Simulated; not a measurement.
# One structure, 3 elements: CsCl, CsBr, CsI

Plane-wave DFT with scalar-relativistic PAW potentials, cutoff 420 eV, Γ-centred meshes chosen by cell and gap, Gaussian smearing with energies taken to zero width. Every cell was relaxed (cell and atoms) in a run of its own, within the symmetry of its start. Functional: PBEsol.

All members share space group Fm-3m and the same sites; only the element on one set of sites changes (Cl, Br, I). Members needn't be the stable form of their composition. Energies over the elements, where given, are against the elements' standard states in the same functional (H₂, N₂, O₂ and halogens uncorrected, Hg as a solid). The first member:

Space group Fm-3m (No. 225). a = 6.898 Å, b = 6.898 Å, c = 6.898 Å, α = 90.00°, β = 90.00°, γ = 90.00°
| atom | site | symmetry | x | y | z |
| --- | --- | --- | --- | --- | --- |
| Cs | 4a | m-3m | 0.0000 | 0.0000 | 0.0000 |
| Cl | 4b | m-3m | 0.5000 | 0.0000 | 0.0000 |

How do size, gap and binding change down the group?

| compound | V (Å³/atom) | a (Å) | gap on mesh (eV) | energy over elements (eV/atom) |
| --- | --- | --- | --- | --- |
| CsCl | 41.03 | 6.898 | 4.89 | -2.021 |
| CsBr | 46.41 | 7.187 | 4.34 | -1.787 |
| CsI | 55.69 | 7.638 | 3.91 | -1.541 |

Over the series the volume grows at each step down the group; the gap narrows; binding against the elements weakens. The p levels of the anion rise down the group and lift the valence band, the usual cause of such narrowing. Less electronegative, larger anions gain less from charge transfer and lattice energy, in line with the weaker binding.

Spin-orbit coupling is left out, which matters for the bands of heavy elements.

Cost: 7 timed runs behind this took 0.98 to 11 s of wall time each (median 8 s), on 1 to 4 threads of Intel Xeon 6975P-C (Granite Rapids) or Intel Xeon Platinum 8259CL (Skylake/Cascade Lake), where recorded. Launch command of the longest: `dft run input.yaml --threads 2 --pin off --max-ram 5120MiB --backend cpu --events-out ev --progress --plain --runs-dir out`. Some hosts were shared with other jobs. The program was a development build.
